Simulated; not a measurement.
**Which way does NaCl + CsI ⇌ NaI + CsCl run?**

Plane-wave DFT with scalar-relativistic PAW potentials, cutoff 420 eV, Γ-centred meshes chosen by cell and gap, Gaussian smearing with energies taken to zero width. Every cell was relaxed (cell and atoms) in a run of its own, within the symmetry of its start. Functional: PBEsol.

Total energies hold large constants for each element; a whole number of eV per atom of each element is taken off below, which cancels in a balanced reaction.

| compound | lowest structure computed | structures tried | V (Å³/atom) | gap on mesh (eV) | E (eV per formula unit, common shift removed) |
| --- | --- | --- | --- | --- | --- |
| NaCl | Fm-3m | 2 | 21.98 | 5.01 | -3.2867 |
| CsI | Pm-3m | 2 | 45.66 | 3.85 | -3.1728 |
| NaI | Fm-3m | 3 | 32.78 | 3.60 | -2.6816 |
| CsCl | Fm-3m | 2 | 41.03 | 4.89 | -3.5473 |

Q: Work out the reaction energy at 0 K.

A: ΔE = E(NaI) + E(CsCl) − E(NaCl) − E(CsI) = 0.231 eV, or 22 kJ per mole of reaction (58 meV/atom). The left side is lower: Na takes Cl and Cs takes I. The smaller cation ends with the smaller anion, the pairing that gives the greater sum of ionic lattice energies, which go as 1/(r₊ + r₋). All four are computed as solids; where they are solids at ordinary conditions entropy changes little. A lower structure that wasn't tried would shift the value, and mixed crystals may lie lower than either side. This functional puts CsCl lowest in Fm-3m, which isn't its usual phase at room temperature.

Spin-orbit coupling is left out, which matters for the bands of heavy elements.

Run times: 4 timed runs behind this (PBEsol cell relaxation; inputs of 2 atoms) needed 2.1 to 10 s of wall time each, on 1 to 4 threads of Arm Neoverse V1 or Intel Xeon Platinum 8259CL (Skylake/Cascade Lake), where recorded. Launch command of the longest: `dft run input.yaml --threads 1 --pin off --max-ram 1228MiB --backend cpu --events-out ev --progress --plain --runs-dir out`. Some hosts were shared with other jobs. The program was a development build.
